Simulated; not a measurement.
Level of theory: DFT PBE, scalar-relativistic, plane waves, PAW, and for the lanthanide a 4f-in-core norm-conserving potential. Settings: cutoff 690 eV, Γ-centred meshes spaced at most about 0.3 Å⁻¹, and about 0.25 Å⁻¹ or finer for metals (2π included), Gaussian smearing. No spin polarisation.

Each guess is relaxed in cell and atoms at zero pressure, on a coarse mesh first where it starts far from rest and then on a converged one. The steps can't lower the symmetry of the start, but it can rise. Energies are static (0 K, no zero-point motion).

Two unrelaxed guesses for Ho₂C:

Guess 1.

```xyz
6
Lattice="4.6497 0.0000 0.0000 -2.3248 4.0267 0.0000 0.0000 0.0000 7.7621" Properties=species:S:1:pos:R:3 pbc="T T T"
Ho    0.0000    2.6845    0.0000
Ho    2.3249    1.3422    0.0000
Ho    0.0000    2.6845    3.8811
Ho    2.3249    1.3422    3.8811
C     0.0000    0.0000    0.9342
C     0.0000    0.0000    6.8280
```

Guess 2.

```xyz
3
Lattice="3.1227 0.0000 0.0000 0.0000 3.1227 0.0000 0.0000 0.0000 7.6372" Properties=species:S:1:pos:R:3 pbc="T T T"
Ho    0.0000    0.0000    5.1785
Ho    0.0000    0.0000    2.4586
C     0.0000    0.0000    0.0000
```

Question: Where do they end, and which end is lower?

Answer: Guess 1 ends lower, by 214 meV/atom. Guess 1: P6/mmm at 24.2 Å³/atom → P6/mmm at 24.7 Å³/atom; Guess 2: P4/mmm at 24.8 Å³/atom → P4/mmm at 28.9 Å³/atom. Counting C atoms around Ho (those within 1.25 times the shortest such distance or 1.15 times the sum of covalent radii, 1.27 where that leaves under three; a plus sign parts nearer from farther groups; the shortest distance is added where it exceeds 1.18 times the sum of covalent radii; a slash parts the counts of unlike sites), the end of guess 1 has Ho 6/6+6 from 3.9 Å and the end of guess 2 has Ho 1. The end of guess 1 holds C–C pairs (shortest 1.32 Å); in the end of guess 2 the shortest C–C distance is 3.35 Å. End of guess 1. Conventional cell: a = 5.298 Å, c = 6.095 Å. Around Ho on its first site lie 5 Ho at 3.05–3.06 Å and 6 C at 3.13 Å; Ho on its second site has 5 Ho at 3.05–3.06 Å; C is surrounded by 1 C at 1.32 Å and 6 Ho at 3.13 Å. End of guess 2. Conventional cell: a = 3.353 Å, c = 7.720 Å. Ho has 1 C at 2.17 Å and 5 Ho at 3.35–3.37 Å; C has 2 Ho at 2.17 Å.

Ends held by symmetry can be saddle points. Neither end is the lowest form computed: that has the anti-cadmium chloride type, space group R-3m (No. 166), is reached from a Materials Project cell and lies 1.64 eV/atom below the better end. Even the lowest of the cells shown lies +1.33 eV/atom against the elements. Some structure types and database cells were kept out of the candidates from the start, so a known form may be missing.

The lanthanide is trivalent by construction, without f bands, f moments or other valences. The reference runs of the other elements, and any phases without the lanthanide, used 420 eV, which shifts energies against them by under 10 meV/atom. The lanthanide's reference is the lowest of its hcp, dhcp and fcc cells.
